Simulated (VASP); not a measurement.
# K2Te (Fm-3m) in VASP: further runs

The runs below take K2Te through single point, relaxation of cell and atoms, with PBE.

Everything below comes from runs of VASP 6.6.1. Logs are shortened: lines on timing, memory, paths and dates and some standing lists are left out, and cuts for length are marked.

### Step 1. The structure

It takes space group Fm-3m (No. 225, cubic). Conventional cell: a = 8.231 Å, b = 8.231 Å, c = 8.231 Å, α = 90.00°, β = 90.00°, γ = 90.00°. K (site symmetry -43m) is surrounded by 4 Te at 3.56 Å. Around Te (site symmetry m-3m) lie 8 K at 3.56 Å.

The cell comes from a database or a generator and needn't be the stable form of this composition.

### Step 2. Single point, PBE

INCAR reads:

```
SYSTEM = K2Te
  PREC = Accurate
  ENCUT = 520
  EDIFF = 1E-6
  ISMEAR = 0
  SIGMA = 0.02
  LREAL = .FALSE.
  LASPH = .TRUE.
  NELM = 100
  ALGO = Normal
  ISIF = 2
  LWAVE = .FALSE.
  LCHARG = .TRUE.
  GGA = PE
  LELF = .TRUE.
  LVHAR = .TRUE.
  NBANDS = 19
```

KPOINTS reads:

```
Automatic mesh
0
G
  6 6 6
  0 0 0
```

POSCAR reads:

```
K2Te
1.0
    0.0000000000      4.1155598212      4.1155598212
    4.1155598212      0.0000000000      4.1155598212
    4.1155598212      4.1155598212      0.0000000000
K Te
2 1
Direct
    0.7500000000      0.7500000000      0.7500000000
    0.2500000000      0.2500000000      0.2500000000
    0.0000000000      0.0000000000      0.0000000000
```

Potentials or basis: VASP PAW PBE potentials, release 64 (K_sv, Te).

Started as:

```sh
> cat potpaw_PBE.64/K_sv/POTCAR potpaw_PBE.64/Te/POTCAR > POTCAR
> mpirun -np 1 vasp_std > vasp.out
```

OUTCAR:

```text
SYSTEM = K2Te
   PREC = Accurate
   ENCUT = 520
   EDIFF = 1E-6
   ISMEAR = 0
   LREAL = .FALSE.
   LASPH = .TRUE.
   NELM = 100
   ISIF = 2
   GGA = PE

 ion  position               nearest neighbor table
   1  0.750  0.750  0.750-   3 3.56   3 3.56   3 3.56   3 3.56
   2  0.250  0.250  0.250-   3 3.56   3 3.56   3 3.56   3 3.56
   3  0.000  0.000  0.000-   1 3.56   1 3.56   1 3.56   1 3.56   2 3.56   2 3.56   2 3.56   2 3.56

  LATTYP: Found a face centered cubic cell.
 ALAT       =     8.2311196424

  Lattice vectors:

 A1 = (   0.0000000000,   4.1155598212,   4.1155598212)
 A2 = (   4.1155598212,   0.0000000000,   4.1155598212)
 A3 = (   4.1155598212,   4.1155598212,   0.0000000000)

Analysis of symmetry for initial positions (statically):
=====================================================================
 Subroutine PRICEL returns:
 Original cell was already a primitive cell.

 Routine SETGRP: Setting up the symmetry group for a
 face centered cubic supercell.

 Subroutine GETGRP returns: Found 48 space group operations
 (whereof 48 operations were pure point group operations)
 out of a pool of 48 trial point group operations.

The static configuration has the point symmetry O_h .

Analysis of symmetry for dynamics (positions and initial velocities):
=====================================================================
 Subroutine PRICEL returns:
 Original cell was already a primitive cell.

 Routine SETGRP: Setting up the symmetry group for a
 face centered cubic supercell.

 Subroutine GETGRP returns: Found 48 space group operations
 (whereof 48 operations were pure point group operations)
 out of a pool of 48 trial point group operations.

The dynamic configuration has the point symmetry O_h .

 Subroutine INISYM returns: Found 48 space group operations
 (whereof 48 operations are pure point group operations),
 and found     1 'primitive' translations

----------------------------------------------------------------------------------------

                                     Primitive cell

  volume of cell :     139.4173

  direct lattice vectors                    reciprocal lattice vectors
     0.000000000  4.115559821  4.115559821    -0.121490155  0.121490155  0.121490155
     4.115559821  0.000000000  4.115559821     0.121490155 -0.121490155  0.121490155
     4.115559821  4.115559821  0.000000000     0.121490155  0.121490155 -0.121490155

  length of vectors
     5.820280516  5.820280516  5.820280516     0.210427121  0.210427121  0.210427121

  position of ions in fractional coordinates (direct lattice)
     0.750000000  0.750000000  0.750000000
     0.250000000  0.250000000  0.250000000
     0.000000000  0.000000000  0.000000000

  ion indices of the primitive-cell ions
   primitive index   ion index
                 1           1
                 2           2
                 3           3

----------------------------------------------------------------------------------------

 KPOINTS: Automatic mesh

Automatic generation of k-mesh.
 Grid dimensions read from file:
 generate k-points for:    6    6    6

 Generating k-lattice:

  Cartesian coordinates                     Fractional coordinates (reciprocal lattice)
    -0.020248359  0.020248359  0.020248359     0.166666667  0.000000000  0.000000000
     0.020248359 -0.020248359  0.020248359     0.000000000  0.166666667  0.000000000
     0.020248359  0.020248359 -0.020248359     0.000000000  0.000000000  0.166666667

  Length of vectors
     0.035071187  0.035071187  0.035071187

  Shift w.r.t. Gamma in fractional coordinates (k-lattice)
     0.000000000  0.000000000  0.000000000

 Subroutine IBZKPT returns following result:
 ===========================================

 Found     16 irreducible k-points:

 Following reciprocal coordinates:
            Coordinates               Weight
  0.000000  0.000000  0.000000      1.000000
  0.166667  0.000000  0.000000      8.000000
  0.333333  0.000000  0.000000      8.000000
  0.500000  0.000000  0.000000      4.000000
  0.166667  0.166667  0.000000      6.000000
  0.333333  0.166667  0.000000     24.000000
[... 8 lines left out ...]
 -0.333333  0.333333  0.166667     24.000000
 -0.333333  0.500000  0.166667     12.000000
   k-points           NKPTS =     16   k-points in BZ     NKDIM =     16   number of bands    NBANDS=     19
   number of dos      NEDOS =    301   number of ions     NIONS =      3
   total plane-waves  NPLWV = 110592
   dimension x,y,z NGX =    48 NGY =   48 NGZ =   48
   dimension x,y,z NGXF=    96 NGYF=   96 NGZF=   96
   ions per type =               2   1
   NGX,Y,Z   is equivalent  to a cutoff of  13.71, 13.71, 13.71 a.u.
   NGXF,Y,Z  is equivalent  to a cutoff of  27.42, 27.42, 27.42 a.u.
 SYSTEM =  K2Te
   PREC   = accura    normal or accurate (medium, high low for compatibility)
   ISTART =      0    job   : 0-new  1-cont  2-samecut
   ICHARG =      2    charge: 1-file 2-atom 10-const
   ISPIN  =      1    spin polarized calculation?
   LNONCOLLINEAR =      F non collinear calculations
   LSORBIT =      F    spin-orbit coupling
   LASPH  =      T    aspherical Exc in radial PAW
   ENCUT  =  520.0 eV  38.22 Ry    6.18 a.u.  10.82 10.82 10.82*2*pi/ulx,y,z
   NELM   =    100;   NELMIN=  2; NELMDL= -5     # of ELM steps
   EDIFF  = 0.1E-05   stopping-criterion for ELM
   LREAL  =      F    real-space projection
   EDIFFG = 0.1E-04   stopping-criterion for IOM
   NSW    =      0    number of steps for IOM
   IBRION =     -1    ionic relax: 0-MD 1-quasi-New 2-CG
   NFREE  =      0    steps in history (QN), initial steepest desc. (CG)
   ISIF   =      2    stress and relaxation
   ISYM   =      2    0-nonsym 1-usesym 2-fastsym
   POTIM  = 0.5000    time-step for ionic-motion
   TEBEG  =    0.0;   TEEND  =   0.0 temperature during run
   PSTRESS=    0.0 pullay stress
   NELECT =      24.0000    total number of electrons
   NUPDOWN=      -1.0000    fix difference up-down
   EMIN   =  10.00;   EMAX   =-10.00  energy-range for DOS
   EFERMI =   0.00;   METHOD = LEGACY
   ISMEAR =     0;   SIGMA  =   0.02  broadening in eV -4-tet -1-fermi 0-gaus
   EFERMI_NEDOS =   21; number of points for ismear=-14 and -15
   IALGO  =     38    algorithm
   IMIX   =      4    mixing-type and parameters
     AMIX     =   0.40;   BMIX     =  1.00
     AMIX_MAG =   1.60;   BMIX_MAG =  1.00
  volume/ion in A,a.u.               =      46.47       313.61
  Fermi-wavevector in a.u.,A,eV,Ry     =   0.910695  1.720964 11.284203  0.829366
  Thomas-Fermi vector in A             =   2.034887
   LORBIT       =      0    0 simple, 1 ext, 2 COOP (PROOUT), +10 PAW based schemes
   GGA     = PE    functional components
   LHFCALC =     F    Hartree Fock is set to
   AEXX    =    0.0000 exact exchange contribution
   IVDW    =     0    specifies the selected vdW correction
   LEPSILON=     F    determine dielectric tensor
   LRPA    =     F    only Hartree local field effects (RPA)
 non-spin polarized calculation
 Gauss-broadening in eV      SIGMA  =   0.02
  energy-cutoff  :      520.00
  volume of cell :      139.42
 maximum number of plane-waves:      3812
 NGX is ok and might be reduce to    48
   NGX = 21   NGY = 21   NGZ = 21

 number of electron      24.0000001 magnetization

 Free energy of the ion-electron system (eV)
  ---------------------------------------------------
  ext. energy  EPLUGINS =         0.00000000
  ---------------------------------------------------
  free energy    TOTEN  =        -8.33557166 eV

  energy without entropy =       -8.33557166  energy(sigma->0) =       -8.33557166

 E-fermi :  -0.1030     XC(G=0):  -6.7524

 val. band max:       -0.2507403323   @ k =   0.5000   0.0000   0.0000
 cond. band min:       1.8857767733   @ k =   0.0000   0.0000   0.0000
 fundamental gap:      2.1365171056
 Fermi energy:        -0.1029736583

 k-point     1 :       0.0000    0.0000    0.0000
  band No.  band energies     occupation
      1     -29.8561      2.00000
      2     -29.8330      2.00000
      3     -13.3974      2.00000
      4     -13.3974      2.00000
      5     -13.3974      2.00000
      6     -13.2997      2.00000
[... 11 lines left out ...]
     18       6.1603      0.00000
     19       6.6861      0.00000

 k-point     2 :       0.1667    0.0000    0.0000
  band No.  band energies     occupation
      1     -29.8545      2.00000
      2     -29.8345      2.00000
      3     -13.3941      2.00000
      4     -13.3915      2.00000
      5     -13.3915      2.00000
      6     -13.3126      2.00000
[... 11 lines left out ...]
     18       6.1348      0.00000
     19       6.1348      0.00000

 k-point     3 :       0.3333    0.0000    0.0000
  band No.  band energies     occupation
      1     -29.8501      2.00000
      2     -29.8386      2.00000
      3     -13.3860      2.00000
      4     -13.3748      2.00000
      5     -13.3748      2.00000
      6     -13.3398      2.00000
[... 11 lines left out ...]
     18       6.1699      0.00000
     19       6.1699      0.00000

 k-point     4 :       0.5000    0.0000    0.0000
  band No.  band energies     occupation
      1     -29.8443      2.00000
      2     -29.8443      2.00000
      3     -13.3789      2.00000
      4     -13.3562      2.00000
      5     -13.3533      2.00000
      6     -13.3533      2.00000
[... 231 lines left out ...]
     18       6.1985      0.00000
     19       6.8062      0.00000

 k-point    15 :      -0.3333    0.3333    0.1667
  band No.  band energies     occupation
      1     -29.8442      2.00000
      2     -29.8442      2.00000
      3     -13.4422      2.00000
      4     -13.4189      2.00000
      5     -13.3542      2.00000
      6     -13.3537      2.00000
[... 11 lines left out ...]
     18       6.2063      0.00000
     19       6.9185      0.00000

 k-point    16 :      -0.3333    0.5000    0.1667
  band No.  band energies     occupation
      1     -29.8461      2.00000
      2     -29.8423      2.00000
      3     -13.4575      2.00000
      4     -13.4268      2.00000
      5     -13.3872      2.00000
      6     -13.3194      2.00000
[... 11 lines left out ...]
     18       6.3197      0.00000
     19       6.7458      0.00000

------------------------ aborting loop because EDIFF is reached ----------------------------------------

  FORCE on cell =-STRESS in cart. coord.  units (eV):
  Direction    XX          YY          ZZ          XY          YZ          ZX
  --------------------------------------------------------------------------------------
  -------------------------------------------------------------------------------------
  Total        0.0197764      0.0197764      0.0197764      0.0000000      0.0000000     -0.0000000
  in kB        0.2272692      0.2272692      0.2272692      0.0000000      0.0000000     -0.0000000
  external PRESSURE =       0.2272692 kB  Pullay stress =       0.0000000 kB

 VOLUME and BASIS-vectors are now :
 -----------------------------------------------------------------------------
  energy-cutoff  :      520.00
  volume of cell :      139.42
      direct lattice vectors                 reciprocal lattice vectors
     0.000000000  4.115559821  4.115559821    -0.121490155  0.121490155  0.121490155
     4.115559821  0.000000000  4.115559821     0.121490155 -0.121490155  0.121490155
     4.115559821  4.115559821  0.000000000     0.121490155  0.121490155 -0.121490155

 POSITION                                       TOTAL-FORCE (eV/Angst)
 -----------------------------------------------------------------------------------
      6.17334      6.17334      6.17334         0.000000     -0.000000      0.000000
      2.05778      2.05778      2.05778        -0.000000      0.000000     -0.000000
      0.00000      0.00000      0.00000         0.000000     -0.000000      0.000000
 -----------------------------------------------------------------------------------
    total drift:                               -0.000000     -0.000000      0.000000

  FREE ENERGIE OF THE ION-ELECTRON SYSTEM (eV)
  ---------------------------------------------------
  free  energy   TOTEN  =        -8.3355716624 eV

  energy  without entropy=       -8.3355716624  energy(sigma->0) =       -8.33557166
```

Wall time 25 s (1 thread of Intel Xeon 6975P-C (Granite Rapids), shared host); peak memory 0.31 GiB.

What came out:

| Item | Value |
| --- | --- |
| Free energy | -8.3356 eV |
| Pressure | 0.0 GPa |
| Band gap on the k mesh | 2.14 eV, indirect (least direct gap 2.18 eV) |

Levels at points of the mesh, in eV from the valence-band top:
| k point | band 9 | band 10 | band 11 | band 12 | band 13 | band 14 | band 15 | band 16 |
| --- | --- | --- | --- | --- | --- | --- | --- | --- |
| (0.00, 0.00, 0.00) | -8.51 | -0.05 | -0.05 | -0.05 | 2.14 | 4.97 | 4.97 | 6.41 |
| (0.50, 0.00, 0.00) | -8.39 | -0.70 | 0.00 | 0.00 | 3.90 | 4.62 | 4.96 | 4.96 |
| (0.50, 0.50, 0.00) | -8.36 | -0.76 | -0.03 | -0.03 | 3.14 | 4.26 | 6.00 | 6.27 |

Caveat: spin-orbit coupling is left out, which moves the levels of the heavy elements.

### Step 3. Relaxation of cell and atoms, PBE

This run uses another cell than the first one, of 45.65 Å³/atom, 0.982 times its volume.

INCAR reads:

```
SYSTEM = K2Te
ALGO = Normal
EDIFF = 1E-6
EDIFFG = -0.005
ENCUT = 600
GGA = PE
IBRION = 2
ISIF = 3
ISMEAR = 0
LASPH = .True.
LCHARG = .False.
LREAL = .False.
LWAVE = .False.
NELM = 100
NSW = 100
PREC = Accurate
SIGMA = 0.02
```

KPOINTS reads:

```
k-points
0
Gamma
  6 6 6
  0 0 0
```

POSCAR reads:

```
K2Te
1.0
    0.0000000000      4.0911879659      4.0911879659
    4.0911879659      0.0000000000      4.0911879659
    4.0911879659      4.0911879659      0.0000000000
K Te
2 1
Direct
    0.7500000000      0.7500000000      0.7500000000
    0.2500000000      0.2500000000      0.2500000000
    0.0000000000      0.0000000000      0.0000000000
```

Potentials or basis: VASP PAW PBE potentials, release 64 (K_sv, Te).

Started as:

```sh
> cat potpaw_PBE.64/K_sv/POTCAR potpaw_PBE.64/Te/POTCAR > POTCAR
> mpirun -np 1 vasp_std > vasp.out
```

It took 50 s on 1 thread of Intel Xeon 6975P-C (Granite Rapids), shared host; peak memory 0.35 GiB.

Results (log left out):

```
Free energy                            : -8.3358 eV
Relaxed volume                         : 46.65 Å³/atom
Relaxed cell                           : a = 5.828 Å, b = 5.828 Å, c = 5.828 Å, α = 60.00°, β = 60.00°, γ = 60.00°
Space group after relaxing (to 0.05 Å) : Fm-3m (No. 225)
Energy gained by relaxing              : 0.8 meV/atom
Ionic steps                            : 3
Pressure after relaxing                : 0.0 GPa
Band gap on the k mesh                 : 2.13 eV, indirect (least direct gap 2.17 eV)
```

Step by step:
```
step  energy change (eV)  largest force (eV/Å)  pressure (GPa)  volume (Å³)
   1              0.0000                0.0000            0.28       136.96
   2             -0.0020                0.0000            0.12       138.54
   3             -0.0024                0.0000           -0.01       139.94
```

Final structure:
```yaml
crystal:
  lattice:
    - [0.00000, 4.12074, 4.12074]
    - [4.12074, 0.00000, 4.12074]
    - [4.12074, 4.12074, 0.00000]
  atoms:
    - { symbol: K, position: [0.75000, 0.75000, 0.75000] }
    - { symbol: K, position: [0.25000, 0.25000, 0.25000] }
    - { symbol: Te, position: [0.00000, 0.00000, 0.00000] }
```

Levels at points of the mesh, in eV from the valence-band top:
```
           k point  band 8  band 9  band 10  band 11  band 12  band 13  band 14  band 15  band 16
(0.00, 0.00, 0.00)  -13.06   -8.51    -0.04    -0.04    -0.04     2.13     4.97     4.97     6.40
(0.50, 0.00, 0.00)  -13.10   -8.39    -0.70     0.00     0.00     3.89     4.61     4.96     4.96
(0.50, 0.50, 0.00)  -13.03   -8.36    -0.75    -0.03    -0.03     3.14     4.26     5.99     6.25
```

Caveat: spin-orbit coupling is left out, which moves the levels of the heavy elements. A k mesh can miss the band edges.

[end of part 1 of 2]
